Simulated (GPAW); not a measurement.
# NaCl (Pm-3m) in GPAW: notebook, part 3 of 3

GPAW 26.7.0. The steps go on from the part before.

## (5) Single point, PBE

run.py reads:

```python
from ase.dft.bandgap import bandgap
from ase.io import read, write
from ase.units import GPa
from gpaw import GPAW, PW

atoms = read('NaCl.xyz')

calc = GPAW(mode=PW(800),
            xc='PBE',
            kpts={'size': (8, 8, 8), 'gamma': True},
            occupations={'name': 'methfessel-paxton', 'order': 0, 'width': 0.028999999999999998},
            nbands=15,
            convergence={'density': 1e-05, 'energy': 1e-05},
            maxiter=150,
            txt='gpaw.txt')
atoms.calc = calc
energy = atoms.get_potential_energy()
forces = atoms.get_forces()
stress = atoms.get_stress()
calc.write('gs.gpw')
write('result.traj', atoms)
print(f'Energy: {energy:.6f} eV')
print('Forces (eV/A):')
print(forces.round(4))
print('Stress (GPa):', (stress / GPa).round(3))
print('Fermi level:', round(calc.get_fermi_level(), 4), 'eV')
print(f'Gap: {bandgap(calc)[0]:.4f} eV, direct: {bandgap(calc, direct=True)[0]:.4f} eV')
```

NaCl.xyz reads:

```xyz
2
Lattice="3.5021900000 0.0000000000 0.0000000000 0.0000000000 3.5021900000 0.0000000000 0.0000000000 0.0000000000 3.5021900000" Properties=species:S:1:pos:R:3 pbc="T T T"
Cl     1.7510950000      1.7510950000      1.7510950000
Na     0.0000000000      0.0000000000      0.0000000000
```

Potentials or basis: GPAW PAW data sets (gpaw-data 1.2.1), pw.

On the command line:

```sh
$ OMP_NUM_THREADS=1 python run.py
```

Run time: 18 s. Hardware: 1 thread of Arm Neoverse V1, shared host; peak memory 0.17 GiB.

Results (log left out):

```yaml
Free_energy: -6.4666 eV
Pressure: 0.1 GPa
Band_gap_on_the_k_mesh: 3.98 eV, indirect (least direct gap 4.47 eV)
```

Levels at points of the mesh, in eV from the valence-band top:
```
           k point  band 4  band 5  band 6  band 7  band 8  band 9  band 10  band 11
(0.00, 0.00, 0.00)  -13.38   -0.49   -0.49   -0.49    3.98    8.53     8.53    15.55
(0.50, 0.00, 0.00)  -13.02   -2.94   -0.26   -0.26    6.91    8.57    10.40    11.73
(0.50, 0.50, 0.00)  -12.76   -2.26   -2.26    0.00    5.53    9.83    11.04    11.04
(0.50, 0.50, 0.50)  -12.49   -1.84   -1.84   -1.84    7.10    7.10     7.10    11.67
```

A k mesh can miss the band edges.

## (6) Single point, PBE

Changes to run.py since step 5:

```diff
@@ -1,3 +1,4 @@
+from ase import Atoms
 from ase.dft.bandgap import bandgap
-from ase.io import read, write
+from ase.io import write
 from ase.units import GPa
@@ -5,3 +6,9 @@
 
-atoms = read('NaCl.xyz')
+atoms = Atoms(['Cl', 'Na'],
+              cell=[[3.50219, 0.0, 0.0],
+                    [0.0, 3.50219, 0.0],
+                    [0.0, 0.0, 3.50219]],
+              scaled_positions=[[0.5, 0.5, 0.5],
+                                [0.0, 0.0, 0.0]],
+              pbc=True)
 
@@ -10,3 +17,3 @@
             kpts={'size': (8, 8, 8), 'gamma': True},
-            occupations={'name': 'methfessel-paxton', 'order': 0, 'width': 0.028999999999999998},
+            occupations={'name': 'methfessel-paxton', 'order': 0, 'width': 0.03},
             nbands=15,
```

Potentials or basis: GPAW PAW data sets (gpaw-data 1.2.1), pw.

On the command line:

```sh
$ OMP_NUM_THREADS=1 python run.py
```

gpaw.txt:

```text
__  _  _
 | _ |_)|_||  |
 |__||  | ||/\| - 26.7.0

Input parameters:
  mode=PW(ecut=800.0),
  convergence={'density': 1e-05, 'energy': 1e-05},
  kpts=MonkhorstPack(size=(8, 8, 8), gamma=True),
  maxiter=150,
  nbands=15,
  occupations=Occupations(name='methfessel-paxton', order=0, width=0.03),
  xc=XC(name='PBE')

Diagonalizing LCAO Hamiltonian
Converting LCAO to pw mode
   .--------.
  /|        |
 * |        |
 | |   Cl   |
 | .--------.
 |/        /
 Na-------*

Atoms  # Å, Bohr magnetons
|   | symbol |        x |        y |        z |    initial magnetic moments |
|---|--------|----------|----------|----------|-----------------------------|
| 0 |     Cl | 1.751095 | 1.751095 | 1.751095 | ( 0.0000,  0.0000,  0.0000) |
| 1 |     Na | 0.000000 | 0.000000 | 0.000000 | ( 0.0000,  0.0000,  0.0000) |

Unit cell  # Å
[... 209 lines left out ...]
  Zero:              0.041919
  External:          0.000000
  Xc:               -6.573298
  Entropy:           0.000000
  Spinorbit:         0.000000
  ----------------------------
  Free energy:      -6.466597
  Extrapolated:     -6.466597

dipole moment: (-3.267901, -3.267901, -3.267901)  # |e|*Ang

Fermi level: 2.171
Eigenvalues  # (at kpt = [0.000, 0.000, 0.000])
| band index |      eig [eV] | occ [0-2] |
|------------|---------------|-----------|
|          0 |       -21.445 |     2.000 |
|          1 |       -21.445 |     2.000 |
|          2 |       -21.445 |     2.000 |
|          3 |       -12.736 |     2.000 |
|          4 |         0.152 |     2.000 |
|          5 |         0.152 |     2.000 |
|          6 |         0.152 |     2.000 |
|          7 |         4.625 |     0.000 |
|          8 |         9.173 |     0.000 |
|          9 |         9.173 |     0.000 |
|         10 |        16.195 |     0.000 |
|         11 |        16.195 |     0.000 |
|         12 |        16.402 |     0.000 |
|         13 |        16.402 |     0.000 |
|         14 |        16.402 |     0.000 |

Gap: 3.982 eV
Transition (v -> c):
  (s=0, k=30, n=6, [0.50, 0.50, 0.00]) -> (s=0, k=0, n=7, [0.00, 0.00, 0.00])
Direct/indirect transitions are different
Direct gap: 4.472 eV
Transition at: (s=0, k=0, n=6, [0.00, 0.00, 0.00])

Forces  # eV/Ang
|        x |        y |       z |
|----------|----------|---------|
|  0.00000 |  0.00000 | 0.00000 |  # Cl   0
| -0.00000 | -0.00000 | 0.00000 |  # Na   1

Stress tensor  # eV/Ang^3
|         x |         y |         z |
|-----------|-----------|-----------|
| -0.000760 |  0.000000 |  0.000000 |
|  0.000000 | -0.000760 |  0.000000 |
|  0.000000 |  0.000000 | -0.000760 |

# Writing to gs.gpw (mode='')
```

It took 18 s on 1 thread of Arm Neoverse V1, shared host; peak memory 0.17 GiB.

Results:

- Free energy: -6.4666 eV
- Pressure: 0.1 GPa
- Band gap on the k mesh: 3.98 eV, indirect (least direct gap 4.47 eV)

Levels at points of the mesh, in eV from the valence-band top:
```
           k point  band 3  band 4  band 5  band 6  band 7  band 8  band 9  band 10  band 11
(0.00, 0.00, 0.00)  -22.09  -13.38   -0.49   -0.49   -0.49    3.98    8.53     8.53    15.55
(0.50, 0.00, 0.00)  -22.08  -13.02   -2.94   -0.26   -0.26    6.91    8.57    10.40    11.73
(0.50, 0.50, 0.00)  -22.08  -12.76   -2.26   -2.26    0.00    5.53    9.83    11.04    11.04
(0.50, 0.50, 0.50)  -22.11  -12.49   -1.84   -1.84   -1.84    7.10    7.10     7.10    11.67
```

A k mesh can miss the band edges. PBE gaps usually lie below the measured ones, often by a third to a half.

## (7) Overview

| task | level | potentials or basis | cell | smearing | optimizer | fmax | max steps | convergence | eigensolver | gap on the mesh (eV) | pressure (GPa) | relaxed volume (Å³/atom) |
| --- | --- | --- | --- | --- | --- | --- | --- | --- | --- | --- | --- | --- |
| relaxation of cell and atoms | revPBE+D4 | the program's PAW data sets (release 1.2.1) made for this functional, pw | relaxed | fermi-dirac 0.05 eV | BFGS | 0.01 eV/Å | 40 | density=1e-05 forces=0.0001 | - | 4.23 | 0.0 | 21.62 |
| relaxation of cell and atoms | BLYP+D3(BJ) | PAW data sets generated in the run's folder for this functional, pw | relaxed to 5 GPa | fermi-dirac 0.05 eV | FIRE | 0.05 eV/Å | 60 | density=1e-05 forces=0.0001 | davidson | 4.89 | 5.2 | - |
| relaxation of cell and atoms | BLYP+D4 | PAW data sets generated in the run's folder for this functional, pw | relaxed | fermi-dirac 0.05 eV | LBFGS | 0.01 eV/Å | 60 | density=1e-05 forces=0.0001 | davidson | 4.06 | 0.0 | 21.27 |
| single point | PBE | GPAW PAW data sets (gpaw-data 1.2.1), pw | as given | gaussian 0.029 eV | - | - | - | - | - | 3.98 | 0.1 | - |
| single point | PBE | GPAW PAW data sets (gpaw-data 1.2.1), pw | as given | gaussian 0.03 eV | - | - | - | - | - | 3.98 | 0.1 | - |

Alike in all rows: no spin polarisation; k mesh 8 × 8 × 8; cutoff (eV) 800.

Caveats: the real-space grid changes only in steps as the cell moves (some runs); the volume moved by over 15 % at a fixed basis, so the end points are rough (some runs).

Absolute energies hang on the potentials; compare differences alone.
